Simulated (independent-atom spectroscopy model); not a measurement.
Model calculation of the refractive index n = 1 − δ + i β from Henke atomic scattering factors, independent atoms; the tables cover 30 eV to 30 keV.

The intended calculation: GeBi₂O₅, density 8.192 g/cm³, photon energy 9251.7 eV.

Task: This was typed. What does the program do?

```yaml
formula: GeBi2O5
density: 8192   # g/cm3
photon_energy: 9251.7   # eV
```

Result: It runs and returns δ = 1.590e-02, β = 1.100e-03. The density was typed in kg/m³, 1000 times too large, and δ and β scale with it. The sound input gives δ = 1.590e-05 and β = 1.100e-06.
